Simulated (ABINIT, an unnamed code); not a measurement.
Given: the input of a run of ABINIT 10.8.3 (patched build) on TaW. Atoms were shifted at random by some hundredths of an Å from the given cell, which wasn't relaxed again for these runs. The cell comes from a database or a generator and needn't be the stable form of this composition.

run.abi

```
# Pseudopotentials
pp_dirpath "./"
pseudos "W.upf, Ta.upf"

# Structure
acell 2.8156310853 2.8156310853 4.52139841 Angstrom
rprim
     0.5732742469    -0.8193635566     0.0000000000
     0.5732742469     0.8193635566     0.0000000000
     0.0000000000     0.0000000000     1.0000000000
ntypat 2
znucl 74 73
natom 2
typat 1 2
xred
     0.5056840000     0.5118420000     0.5107140000
     0.0022800000     0.0086190000     0.0072800000
chkprim 0
chksymtnons 0
tolsym 1.0e-6

# Plane-wave basis
ecut 37.0

# k points
kptopt 1
ngkpt 10 10 6
nshiftk 1
shiftk 0.0 0.0 0.0

# Exchange and correlation
ixc -116133

# Bands and occupations
nband 18
occopt 3
tsmear 0.00183747

# SCF cycle
nstep 100
tolvrs 1.0e-10

# Output
iomode 3
prtwf 0
prteig 0
prtebands 0
enunit 1
prtden 1
prtvha 1
prtvclmb 1
prtpot 1
prtelf 1
```

Potentials or basis: PseudoDojo NC SR PBEsol v0.4.1 standard.

The run is started by

```console
$ abinit run.abi > log 2>&1
```

**Question.** Set up the same calculation for the unnamed code. Potentials or basis there: all-electron LAPW, scalar-relativistic.

**Answer.** As run (cutoffs and basis follow the program's own potentials, and thresholds, step limits or extra output files can differ):

The input input.yaml:

```yaml
crystal:
  lattice:
    - [1.61412879, -2.3070255, 0.0]
    - [1.61412879, 2.3070255, 0.0]
    - [0.0, 0.0, 4.52139841]
  atoms:
    - { symbol: W, position: [0.505684, 0.511842, 0.510714] }
    - { symbol: Ta, position: [0.00228, 0.008619, 0.00728] }
kpoints:
  mp_grid: { grid: [10, 10, 6] }
scf:
  occupations: { method: fermi_dirac, width: 0.05 }
hamiltonian:
  xc: pbesol
  pseudopotentials: { kind: all_electron, lapw: { basis_error: 0.001 } }
output:
  forces: true
  stress: true
  eigenvalues: true
  populations: true
```

Potentials or basis: all-electron LAPW, scalar-relativistic.

Launch:

```bash
$ dft run input.yaml --threads 1 --pin off --max-ram 3072MiB --backend cpu --events-out ev --progress --plain --runs-dir out
```

Both were run:

|  | ABINIT | unnamed code |
| --- | --- | --- |
| Pressure | -4.8 GPa | -5.0 GPa |
| Largest force | 0.203 eV/Å | 0.204 eV/Å |

Where the unnamed code's input types no cutoff or centring, it takes its own default and a Γ-centred mesh.

Pressure is positive in compression.

Wall time with 2 atoms in the input: PBEsol single point in the unnamed code, 6.8 min on one thread of Arm Neoverse V1. Time covers all that its run computed. The hosts were shared, so the times are rough. The unnamed code was a development build.
